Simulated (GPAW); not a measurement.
**Ti: relaxation of cell and atoms with revPBE**

Ti:

```
CELL_PARAMETERS angstrom
2.95000 0.00000 0.00000
-1.47500 2.55477 0.00000
0.00000 0.00000 4.68000
ATOMIC_POSITIONS crystal
Ti 0.66667 0.33333 0.75000
Ti 0.33333 0.66667 0.25000
```

```json
{
 "Program": "GPAW 26.7.0",
 "Task": "relaxation of cell and atoms",
 "Functional": "revPBE",
 "Potentials or basis": "the program's PAW data sets (release 1.2.1) made for this functional",
 "Cutoff": "600 eV",
 "Basis": "pw",
 "k mesh": "7 × 7 × 4",
 "Occupations": "fermi-dirac, width 0.05 eV",
 "Spin": "no spin polarisation",
 "Target pressure": "2 GPa",
 "Maxiter": "150",
 "Optimizer": "LBFGS",
 "Fmax": "0.02 eV/Å",
 "Max steps": "40",
 "Convergence": "density=1e-06 energy=1e-06 eigenstates=1e-10"
}
```

```
Relaxed volume                                         : 17.37 Å³/atom
Relaxed cell                                           : a = 2.928 Å, b = 2.928 Å, c = 4.681 Å, α = 90.00°, β = 90.00°, γ = 120.00°
Space group after relaxing (to 0.05 Å)                 : P6_3/mmc (No. 194)
Energy change on relaxing (the enthalpy is what falls) : +3.1 meV/atom
Ionic steps                                            : 5
Pressure after relaxing                                : 2.0 GPa
Band gap on the k mesh                                 : none (metal or under the smearing width)
```

The path:
| step | energy change (eV) | largest force (eV/Å) | pressure (GPa) | volume (Å³) |
| --- | --- | --- | --- | --- |
| 1 | 0.0000 | 0.0000 | 0.29 | 35.27 |
| 2 | 0.0014 | 0.0000 | 0.74 | 35.13 |
| 3 | 0.0070 | 0.0000 | 2.08 | 34.72 |
| 4 | 0.0069 | 0.0000 | 2.07 | 34.72 |
| 5 | 0.0062 | 0.0000 | 2.00 | 34.74 |

Final structure:
```yaml
crystal:
  lattice:
    - [2.92756, 0.00000, 0.00000]
    - [-1.46378, 2.53534, 0.00000]
    - [0.00000, 0.00000, 4.68099]
  atoms:
    - { symbol: Ti, position: [0.66667, 0.33333, 0.75000] }
    - { symbol: Ti, position: [0.33333, 0.66667, 0.25000] }
```

Levels at points of the mesh, in eV from the Fermi level:
```
           k point  band 9  band 10  band 11  band 12  band 13  band 14  band 15  band 16
(0.00, 0.00, 0.00)   -6.24    -2.74     0.59     0.74     0.74     0.79     1.22     1.22
(0.00, 0.00, 0.50)   -4.42    -4.42     0.00     0.00     0.66     0.66     0.66     0.66
```

It took 76 s on 1 thread of Arm Neoverse V1, on a shared host, peak memory 0.2 GiB.

Caveat: the real-space grid changes only in steps as the cell moves.
